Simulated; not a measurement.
**BaAlSiH: where the heat goes in a short trajectory**

These are results of an electronic-structure code, DFT PBEsol, scalar-relativistic, plane waves, PAW, not measurements. The runs took a 420 eV cutoff, a shifted (0.5, 0.5, 0.5 steps) 2×2×2 mesh and Fermi–Dirac smearing (0.22 eV). The mesh is coarse. No spin polarisation.

16 atoms start on the lattice sites below (V = 376.7 Å³, 1.10 times the source cell's; static pressure -5.87 GPa, largest force component 0.13 eV/Å) with velocities drawn for 2600 K; constant energy, at which the real crystal may have melted, fixed cell, 39 steps of 1 fs.

```
Ba Al Si H
1.0
     4.47414    0.00000   -5.43243
     4.47414    0.00000    5.43243
     0.00000   -7.74943    0.00000
Ba Al Si H
4 4 4 4
Direct
  0.74978 0.75022 0.50000
  0.49978 0.50022 0.00000
  0.24978 0.25022 0.50000
  0.99978 0.00022 0.00000
  0.26738 0.73262 0.33333
  0.01738 0.48262 0.83333
  0.76738 0.23262 0.33333
  0.51738 0.98262 0.83333
  0.97885 0.52115 0.16667
  0.72885 0.27115 0.66667
  0.47885 0.02115 0.16667
  0.22885 0.77115 0.66667
  0.43255 0.56746 0.33333
  0.18255 0.31745 0.83333
  0.93254 0.06746 0.33333
  0.68254 0.81745 0.83333
```

| t (fs) | T (K) | kinetic energy (meV/atom) | potential energy over the first frame (meV/atom) | P with the kinetic part (GPa) |
| --- | --- | --- | --- | --- |
| 0.0 | 2600 | 315.1 | 0.0 | -4.35 |
| 2.0 | 2569 | 311.3 | 3.8 | -4.23 |
| 4.0 | 2470 | 299.3 | 15.9 | -4.04 |
| 6.0 | 2347 | 284.4 | 30.8 | -3.87 |
| 8.0 | 2249 | 272.6 | 42.7 | -3.78 |
| 10.0 | 2164 | 262.3 | 52.9 | -3.75 |
| 12.0 | 2062 | 249.9 | 65.3 | -3.70 |
| 14.0 | 1943 | 235.4 | 79.8 | -3.61 |
| 16.0 | 1821 | 220.7 | 94.5 | -3.47 |
| 18.0 | 1702 | 206.2 | 109.0 | -3.30 |
| 20.0 | 1587 | 192.3 | 123.0 | -3.13 |
| 22.0 | 1497 | 181.4 | 133.9 | -3.02 |
| 24.0 | 1450 | 175.7 | 139.5 | -2.98 |
| 26.0 | 1420 | 172.0 | 143.1 | -2.98 |
| 28.0 | 1367 | 165.6 | 149.5 | -2.96 |
| 30.0 | 1288 | 156.1 | 159.1 | -2.91 |
| 32.0 | 1222 | 148.1 | 167.2 | -2.87 |
| 34.0 | 1209 | 146.5 | 168.8 | -2.90 |
| 36.0 | 1234 | 149.5 | 165.7 | -2.96 |
| 38.0 | 1255 | 152.1 | 163.1 | -3.00 |

T counts 3N − 3 degrees of freedom. Means over every step of the second half, not only the rows shown: T = 1344 K, kinetic energy 162.9 meV/atom, potential energy 152.4 meV/atom, P = -2.97 GPa.

Does the potential energy follow equipartition for harmonic vibrations?

In a harmonic crystal each vibration holds as much potential as kinetic energy on average, here 162.9 meV/atom. The run has 152.4, a ratio of 0.94. That is near one, as for a crystal vibrating about its sites. At constant energy a start from the lattice sites hands about half of the kinetic energy to the potential, so T should settle near 1300 K. The time step adds a little: a Verlet scheme lowers a mode's mean kinetic energy against its potential energy by the factor 1 − (ωΔt)²/4. So short a run gives a rough mean. Electronic entropy is part of the potential energy at this smearing.

Split the rise of pressure into the kinetic part and the rest. Can a thermal Grüneisen parameter be estimated?

The program counts the kinetic part as N k_B T/V = 0.79 GPa. The pressure lies 2.90 GPa over the static one in all, so the forces add 2.12 GPa. For a harmonic mode with ω ∝ V^(−γ) and an amplitude that scales with the cell, the forces add (2γ − 2/3)U/V, which needs no equipartition; when U equals the kinetic energy K, this and the kinetic part 2K/(3V) sum to the Mie–Grüneisen γE_th/V. With U = N × 152.4 meV, γ = 1/3 + V ΔP_forces/(2U) = 1.35, for harmonic vibrations a mean over the modes weighted by their potential energy, for uniform scaling of the cell (in a layered or otherwise anisotropic crystal this differs from γ under hydrostatic pressure). Most solids fall between 1 and 3, and tetrahedral, framework and layered ones often lower; anharmonic motion and pressure swings in a cell of 16 atoms make this value uncertain by tenths or more.

Cost: 1 run of about 7.7 core-minutes (earlier runs that led there not counted), on Arm Neoverse N1 (shared hosts).